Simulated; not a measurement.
**Field gradients of P₂O₅ from run to run**

Cell of run 1: a structure deposited in the COD, taken as it stands.

Space group Pnma (No. 62); a = 9.2300, b = 4.9400, c = 7.1800 Å.

| site | Wyckoff | site symmetry | x | y | z |
| --- | --- | --- | --- | --- | --- |
| P1 | 4c | .m. | 0.7411 | 0.2500 | 0.2082 |
| P5 | 4c | .m. | 0.9011 | 0.2500 | 0.8433 |
| O9 | 4c | .m. | 0.8628 | 0.2500 | 0.3453 |
| O13 | 4c | .m. | 0.7809 | 0.2500 | 0.9965 |
| O17 | 8d | 1 | 0.6378 | 0.9992 | 0.2167 |
| O25 | 4c | .m. | 0.0530 | 0.2500 | 0.9110 |

One atom of each set is listed.

Relaxed positions (PBE, cell held):

P1 (0.7388, 0.2500, 0.2010)
P5 (0.9039, 0.2500, 0.8406)
O9 (0.8580, 0.2500, 0.3331)
O13 (0.7720, 0.2500, 0.9826)
O17 (0.6307, 0.9983, 0.2072)
O25 (0.0526, 0.2500, 0.9117)

All runs are DFT with the program (plane waves and PAW, scalar-relativistic unless spin–orbit coupling is named, Γ-centred meshes, Fermi–Dirac smearing where given) in this cell.

Run 1: PBE, atoms as given; 420 eV, 3×5×4 k-points, smearing 0.01 eV.
Run 2: PBE, atoms relaxed; 420 eV, 3×5×4 k-points, smearing 0.01 eV.
Run 3: r2SCAN, at the relaxed atoms; 500 eV, 3×5×4 k-points, smearing 0.01 eV.
Run 4: r2SCAN, atoms relaxed; 500 eV, 3×5×4 k-points, smearing 0.01 eV.

Task: What does each run give, and what moves the gradients most?

Result: 

```
run   P1 V_zz (η)  O9 V_zz (η)  O13 V_zz (η)  O17 V_zz (η)  O25 V_zz (η)
  1  -5.14 (0.09)  9.19 (0.11)  15.39 (0.14)  15.14 (0.21)   9.37 (0.12)
  2  -5.97 (0.05)  7.51 (0.15)  15.02 (0.27)  15.05 (0.30)   8.53 (0.16)
  3  -6.41 (0.05)  7.63 (0.16)  15.24 (0.28)  15.31 (0.31)   8.72 (0.17)
  4  -6.58 (0.05)  7.05 (0.18)  15.16 (0.24)  15.30 (0.24)   8.20 (0.19)
```

V_zz in 10²¹ V/m²; 5 of the 6 sets of like atoms are followed. Against run 1, the gradient tensors on these sites move by at most 1.69 in run 2 (O9), 1.57 in run 3 (O9), 2.14 in run 4 (O9). Taken one at a time, the positions of the atoms (as given or relaxed) move the tensors on these sites by up to 1.69 (largest principal value of the change, on O9), the functional (r2SCAN with its higher cutoff) by 0.44 (P1).

The database positions were far from equilibrium, so the relaxed structure may not be the compound's real one. In runs 1, 3 the atoms aren't at the calculated equilibrium (largest force 3.8, 0.82 eV/Å). Run 1: The database positions are far from the calculated equilibrium, so these values describe the entry as written and may be far from the real compound's.

Run times: 4 timed runs behind this (inputs of 28 atoms) took 39 s to 5.1 min of wall time each, on 4 threads of Arm Neoverse N1. Launch command: `dft run input.yaml --threads 4 --pin off --max-ram 8192MiB --backend cpu --events-out ev --progress --plain --runs-dir out`. The hosts were shared, and the program was a development build.
